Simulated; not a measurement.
The system is BeB2.

```
B Be
1.0
     2.92969    0.00000    0.00000
    -1.46485    2.53719    0.00000
     0.00000    0.00000    2.87733
B Be
2 1
Cartesian
  1.4648 0.8457 1.4387
  0.0000 1.6915 1.4387
  0.0000 0.0000 0.0000
```

The cell comes from a database or a generator and needn't be the stable form of this composition.

| Item | Value |
| --- | --- |
| Program | unnamed code |
| Task | single point |
| Functional | PBE |
| Potentials or basis | built-in PAW |
| Cutoff | 420 eV (not typed: the program's choice for these potentials) |
| k mesh | 10 × 10 × 9 |
| Occupations | fermi-dirac, width 0.05 eV |
| Spin | no spin polarisation |

On this cell: pressure -0.2 GPa; largest force under 0.003 eV/Å; band gap on the k mesh none (metal or under the smearing width).

The same run follows on a disturbed copy (atoms moved at random, drawn with an rms of 0.05 Å):

```
B Be
1.0
     2.92969    0.00000    0.00000
    -1.46485    2.53719    0.00000
     0.00000    0.00000    2.87733
B Be
2 1
Cartesian
  1.4582 0.7889 1.3987
  -0.0435 1.7119 1.4348
  0.0238 -0.0557 0.0342
```

Question: What changes?

Answer: The energy (extrapolated to zero smearing) moves by +21.8 meV/atom; pressure 1.0 GPa; largest force 1.562 eV/Å; band gap on the k mesh none (metal or under the smearing width).

Forces on the atoms (eV/Å):
```
B   -0.355  1.378  0.300
B    0.491 -1.463 -0.243
Be  -0.136  0.085 -0.058
```

Stress tensor (GPa, compression positive):
```
-5.29  2.16  0.53
 2.16  8.11 -0.54
 0.53 -0.54  0.29
```

Cost: of two timed runs behind this (PBE single point; inputs of 3 atoms), the shorter needed 0.5 s of wall time and the longer 3.4 s, on 2 threads of Arm Neoverse V2. Launch command: `dft run input.yaml --threads 2 --pin off --max-ram 5120MiB --backend cpu --events-out ev --progress --plain --runs-dir out`. The hosts were shared with other jobs. The program was a development build.
